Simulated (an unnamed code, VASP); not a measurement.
# GeSe in VASP and in the unnamed code

The input INCAR:

```
PREC     = Accurate       # precision mode
ENCUT    = 520            # plane-wave cutoff, eV
EDIFF    = 1E-7           # SCF threshold, eV
ISMEAR   = 0              # smearing method
SIGMA    = 0.1            # smearing width, eV
LREAL    = F              # projectors in reciprocal space
LASPH    = T              # aspherical terms in the spheres
NELM     = 100            # most SCF steps
ALGO     = Normal         # electronic algorithm
ISIF     = 2              # what is computed and relaxed
LWAVE    = F              # write WAVECAR
LCHARG   = F              # write CHGCAR
GGA      = CA             # functional
NBANDS   = 17             # bands
```

Contents of KPOINTS:

```
Automatic mesh
0
Gamma
  6 6 6
```

POSCAR

```
GeSe
1.0
    0.0000000000      2.8084536552      2.8084536552
    2.8084536552      0.0000000000      2.8084536552
    2.8084536552      2.8084536552      0.0000000000
Ge Se
1 1
Direct
    0.0000000000      0.0000000000      0.0000000000
    0.5000000000      0.5000000000      0.5000000000
```

Input for the unnamed code:

```yaml
crystal:
  lattice:
    - [0.0, 2.8084536552, 2.8084536552]
    - [2.8084536552, 0.0, 2.8084536552]
    - [2.8084536552, 2.8084536552, 0.0]
  atoms:
    - { symbol: Ge, position: [0.0, 0.0, 0.0] }
    - { symbol: Se, position: [0.5, 0.5, 0.5] }
basis:
  ecutwfc: 420
kpoints:
  mp_grid: { grid: [6, 6, 6] }
hamiltonian:
  xc: lda
scf:
  occupations: { method: gaussian, width: 0.1 }
output:
  forces: true
  stress: true
  eigenvalues: true
```

Measurements of this composition are mostly on another form, of space group No. 62.

Alike in both runs: task single point; functional LDA; k mesh 6 × 6 × 6; occupations gaussian, width 0.1 eV; no spin polarisation.

|  | VASP | unnamed code |
| --- | --- | --- |
| version | VASP 6.6.1 | unnamed code |
| potentials or method | VASP PAW LDA potentials, release 64 (Ge_d, Se) | scalar-relativistic, plane waves, PAW |
| plane-wave cutoff (eV) | 520 | 420 |
| valence electrons in the cell | 20 | 30 |

The unnamed code gave:

* gap on the k mesh at the Fermi level (eV): 0.16
* least direct gap on the mesh (eV): 0.16
* pressure (GPa): -3.6

**Question.** Estimate VASP's values.

**Answer.** gap on the k mesh at the Fermi level (eV): 0.17; least direct gap on the mesh (eV): 0.17; pressure (GPa): -3.5.

The two sets of potentials don't hold the same shells in valence.

A k mesh can miss the band edges.

Cost of the runs:

- unnamed code: 1.2 s of wall time on 1 thread of an Arm Neoverse V1, started by `dft run input.yaml --threads 1 --pin off --max-ram 3072MiB --backend cpu --events-out ev --progress --plain --runs-dir out`.

Each run was timed once on a shared host, so it is rough. A run may also have computed things that aren't shown. The unnamed code was a development build. These times show the scale of the cost.
